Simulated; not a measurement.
## How the vibrations of MnV change with volume

Method: DFT LDA, scalar-relativistic, plane waves, PAW. Settings: 420 eV plane-wave cutoff, Γ-centred 14×14×14 mesh, Fermi-Dirac smearing of 0.15 eV. No spin polarisation. Phonons by linear response, acoustic sum rule imposed.

The cell, relaxed at this level:
```yaml
crystal:
  lattice:
    - [2.81112, 0.00000, 0.00000]
    - [0.00000, 2.81112, 0.00000]
    - [0.00000, 0.00000, 2.81112]
  atoms:
    - { symbol: Mn, position: [0.00000, 0.00000, 0.00000] }
    - { symbol: V, position: [0.50000, 0.50000, 0.50000] }
```

In a metal, frequencies depend on the k mesh and the smearing, soft modes most. Spin polarisation was left out, and a magnetic state may lie lower.

Cells at 0.98 and 1.02 times the equilibrium volume were relaxed in shape and atoms as far as symmetry leaves them free; γ = −d ln ν / d ln V, modes matched by rank.

Question: Give the optical frequencies at Γ (cm⁻¹) at the three volumes and the mode Grüneisen parameters.

Answer:
```
0.98 V    V  1.02 V     γ  degeneracy
   267  256     245  2.06           3
```

Question: What pressures hold the two strained cells, and what bulk modulus follows?

Answer: 5.91 GPa at 0.98 V and -5.32 GPa at 1.02 V, so B = −dP/d ln V ≈ 281 GPa.

Wall time of the runs, where recorded: LDA single point (2 runs, 2 atoms), 2.1 to 2.3 s each; LDA cell relaxation (2 atoms), 9.7 s; LDA phonon run (3 runs), 29 to 31 s each. They ran on one thread of Arm Neoverse V2. The times give a sense of scale, and aren't a controlled comparison. The hosts were shared with other jobs. The program was a development build.
